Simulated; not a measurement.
Crystal: CuO.

```xyz
4
Lattice="2.3446 -1.7134 0.0000 2.3446 1.7134 0.0000 -0.8605 0.0000 5.0594" Properties=species:S:1:pos:R:3 pbc="T T T"
Cu    1.1723    0.8457    0.0000
Cu    0.7420   -0.8457    2.5297
O     2.0724   -0.2841    1.2836
O     1.6421    0.2841    3.8133
```

Program: an electronic-structure code. Alike in all runs: potentials or basis built-in PAW; no spin polarisation; cell as given; smearing fermi-dirac 0.05 eV. Hardware: 2 threads of Arm Neoverse V1, with other jobs on the host.

Question: Order these runs on this cell by their wall time, lowest first.
A. task single point; level PBE; k mesh 10 × 10 × 5; cutoff (eV) 350
B. task band structure; level LDA+U; U Cu d U = 4.5 eV; k mesh 10 × 10 × 5; cutoff (eV) 420; points for each segment of the path 14; hubbard projectors ortho-atomic (the default); double counting fll (the default)
C. task single point; level PBE; k mesh 17 × 17 × 9; cutoff (eV) 420

Answer: A (5.9 s), B (22 s), C (46 s).

Caveats: the run has no spin polarisation; the cutoff lies under the one recommended for these potentials (some runs); U without spin polarisation on a metal has little footing (some runs).
